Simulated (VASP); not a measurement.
# From VASP inputs to the unnamed code: GaSe (strained database structure)

INCAR

```
ISMEAR = -1
GGA = PE
LCHARG = .FALSE.
LASPH = .TRUE.
ENCUT = 520
NELM = 120
LREAL = .FALSE.
NSW = 0
LWAVE = .FALSE.
NBANDS = 27
ISIF = 2
EDIFF = 1E-7
PREC = Accurate
SIGMA = 0.02
IBRION = -1
```

KPOINTS

```
KPOINTS created by Atomic Simulation Environment
0
Gamma
8 8 8
0 0 0
```

KPOINTS_OPT

```
special points
9
Reciprocal
0.0000000000 0.0000000000 0.0000000000 1
-0.5000000000 -0.5000000000 -0.5000000000 1
-0.5000000000 -0.1788215708 -0.8211784292 1
-0.1788215708 0.1788215708 -0.5000000000 1
0.0000000000 0.0000000000 -0.5000000000 1
0.0000000000 0.3394107854 -0.3394107854 1
-0.3394107854 0.0000000000 -0.6605892146 1
-0.5000000000 0.0000000000 -0.5000000000 1
0.0000000000 0.5000000000 0.5000000000 1
```

POSCAR

```
Ga Se
 1.0000000000000000
     1.7928863240105664    1.0351234017938991    8.0297829502999996
    -1.7928863240105664    1.0351234017938991    8.0297829502999996
     0.0000000000000000   -2.0702468035877994    8.0297829502999996
 Ga  Se
   2   2
Cartesian
 -0.0000000000000000 -0.0000000000000014 22.8782808112490770
  0.0000000000000000 -0.0000000000000001  1.2021959429630058
 -0.0000000000000000 -0.0000000000000003  5.5914685145388354
  0.0000000000000000 -0.0000000000000007 10.4609099144395383
```

VASP ran with the recommended PBE PAW datasets (38 valence electrons in the cell).

Problem. Translate these files to an unnamed-code input.

Solution. 

```yaml
crystal:
  lattice:
    - [1.792886324, 1.0351234018, 8.0297829503]
    - [-1.792886324, 1.0351234018, 8.0297829503]
    - [0.0, -2.0702468036, 8.0297829503]
  atoms:
    - { symbol: Ga, position: [0.9497259952, 0.9497259952, 0.9497259952] }
    - { symbol: Ga, position: [0.0499057052, 0.0499057052, 0.0499057052] }
    - { symbol: Se, position: [0.2321137258, 0.2321137258, 0.2321137258] }
    - { symbol: Se, position: [0.4342545736, 0.4342545736, 0.4342545736] }
kpoints:
  mp_grid: { grid: [8, 8, 8] }
  band_path:
    path:
      - [0.0, 0.0, 0.0]
      - [-0.5, -0.5, -0.5]
      - [-0.5, -0.1788215708, -0.8211784292]
      - [-0.1788215708, 0.1788215708, -0.5]
      - [0.0, 0.0, -0.5]
      - [0.0, 0.3394107854, -0.3394107854]
      - [-0.3394107854, 0.0, -0.6605892146]
      - [-0.5, 0.0, -0.5]
      - [0.0, 0.5, 0.5]
    npoints: 1
hamiltonian:
  xc: pbe
scf:
  occupations: { method: fermi_dirac, width: 0.02 }
  n_extra_bands: 5
output:
  forces: true
  stress: true
  eigenvalues: true
```

Other inputs would serve too.

```
                                VASP    unnamed
gap between bands v and c    1.39 eV    1.40 eV
         least direct gap    1.93 eV    1.94 eV
                 pressure    8.6 GPa    8.5 GPa
            largest force  0.34 eV/Å  0.31 eV/Å
```

The two codes use different PAW datasets and cutoffs. VASP's cell holds 38 valence electrons and the unnamed code's 58. The unnamed code's stress includes a Pulay correction; VASP's doesn't.

Timing: the PBE single point behind this (4 atoms in its input) took 10 min on one MPI rank of Intel Xeon Platinum 8488C. Command: `mpirun -np 1 vasp_std`. The host was shared with other jobs.
